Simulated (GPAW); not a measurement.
Runs of GPAW 26.7.0 on BiTeBr. The structure is trigonal, space group P3m1 (No. 156). The conventional cell has a = 4.310 Å, b = 4.310 Å, c = 6.808 Å, α = 90.00°, β = 90.00°, γ = 120.00°. Around Bi (site symmetry 3m) lie 3 Te at 3.03 Å and 3 Br at 3.11 Å. Te (site symmetry 3m) is surrounded by 3 Bi at 3.03 Å. Br (site symmetry 3m) is surrounded by 3 Bi at 3.11 Å. The cell is a database's computed one.

| task | level | potentials or basis | cell | k mesh | optimizer | fmax | max steps | convergence | band path | gap on the mesh (eV) | pressure (GPa) | V0 of scaled cells (Å³/atom) | relaxed volume (Å³/atom) | B0 (GPa) | largest force (eV/Å) |
| --- | --- | --- | --- | --- | --- | --- | --- | --- | --- | --- | --- | --- | --- | --- | --- |
| relaxation of cell and atoms | PBEsol+D4 | PAW data sets generated in the run's folder for this functional, pw | relaxed | 5 × 5 × 3 | BFGS | 0.02 eV/Å | 60 | density=1e-05 forces=0.0001 | - | 1.42 | 0.0 | - | 32.45 | - | 0.02 |
| relaxation of cell and atoms | PBEsol+D3 | PAW data sets generated in the run's folder for this functional, pw | relaxed | 5 × 5 × 3 | BFGS | 0.02 eV/Å | 60 | density=1e-05 forces=0.0001 | - | 1.39 | 0.0 | - | 32.85 | - | - |
| band structure | LDA | the program's PAW data sets (release 1.2.1) made for this functional, pw | as given | 6 × 6 × 3 | - | - | - | - | GMKGALHA,LM,KH | 1.33 | -2.4 | - | - | - | 0.20 |
| relaxation of cell and atoms | PBEsol | PAW data sets generated in the run's folder for this functional, pw | relaxed | 5 × 5 × 3 | BFGS | 0.02 eV/Å | 60 | density=1e-05 forces=0.0001 | - | 1.43 | 0.0 | - | 34.11 | - | - |
| relaxation of cell and atoms | PBEsol+D3(BJ)+ATM | PAW data sets generated in the run's folder for this functional, pw | relaxed | 5 × 5 × 3 | BFGS | 0.02 eV/Å | 60 | density=1e-05 forces=0.0001 | - | 1.43 | 0.0 | - | 31.88 | - | 0.02 |
| single point | PBEsol | PAW data sets generated in the run's folder for this functional, pw | as given | 7 × 7 × 4 | - | - | - | - | - | 1.19 | (b) | - | - | - | 0.11 |
| equation of state | PBEsol | PAW data sets generated in the run's folder for this functional, pw | as given | 7 × 7 × 4 | - | - | - | - | - | - | - | 35.47 | - | (a) | - |
| equation of state | LDA | the program's PAW data sets (release 1.2.1) made for this functional, pw | as given | 6 × 6 × 3 | - | - | - | - | - | - | - | 34.47 | - | 47 | - |

Alike in all rows: no spin polarisation; cutoff (eV) 600; smearing fermi-dirac 0.05 eV.

Task: Fill in the values left out.

Result: (a) 43; (b) -1.2.

Caveats: spin-orbit coupling is left out, which as a rule narrows the gap of such compounds by several tenths of an eV (some runs); an odd mesh through Γ misses points on the zone boundary, where band edges often lie (some runs); the real-space grid changes only in steps as the cell moves (some runs); this functional lacks dispersion, which binds the layers, so the pressure and a relaxed spacing across them are unreliable (some runs); the cell was scaled at fixed shape and fractional positions, which overstates the stiffness of a crystal with free parameters, most of all of layers and chains (some runs); spin-orbit coupling is left out, which moves the levels of the heavy elements (some runs); the mesh misses the band edges, which the band path finds closer together (some runs).

A k mesh can miss the band edges, and the runs leave out spin-orbit coupling on Bi, Br, Te.

Not every run made on this cell is shown here.

Run times: 8 timed runs behind this (inputs of 3 atoms) took 58 s to 6.2 min of wall time each (median 4.4 min), on one thread of various Arm Neoverse and Intel Xeon processors. For example: PBEsol single point, 58 s; LDA band structure, 93 s; LDA equation of state, 2.9 min; PBEsol+D3 cell relaxation, 4.6 min; PBEsol equation of state, 5.6 min; PBEsol+D4 cell relaxation, 6.2 min. Each time covers all that its run computed. The hosts were shared, so the times are rough.
